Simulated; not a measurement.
## MgBr2: tuning --slots

MgBr2, a slab with vacuum:

```
Br Mg
1.0
     3.81000    0.00000    0.00000
    -1.90500    3.29956    0.00000
     0.00000    0.00000   24.39000
Br Mg
4 2
Direct
  0.66667 0.33333 0.30750
  0.33333 0.66667 0.43583
  0.66667 0.33333 0.56417
  0.33333 0.66667 0.69250
  0.00000 0.00000 0.37167
  0.00000 0.00000 0.62833
```

| Property | Result |
| --- | --- |
| Program | unnamed code |
| Task | tuning run |
| Functional | LDA |
| Potentials or basis | PseudoDojo standard (LDA files) |
| Cutoff | 1143 eV |
| Density cutoff | 4572 eV |
| k mesh | 6 × 6 × 1 |
| Occupations | gaussian, width 0.05 eV |
| Spin | no spin polarisation |

These are the settings of the first run; the series varies --slots, with any setting tied to it.

Hardware: 32 threads of Arm Neoverse N1.

```csv
--slots,energy less the last converged row (meV/atom),SCF cycles,wall time (s),peak memory (GiB)
16,0.00,8,2.1,1.8
8,0.00,8,2.1,1.8
4,0.00,8,2.6,1.5
2,0.00,8,3.7,1.2
1,0.00,8,6.1,0.97
```

Fastest here: 8 (2.1 s), level within noise with 16; slowest of those that converged: 1 (6.1 s). These are single runs, one after another on one machine, so differences under about a fifth mean little.
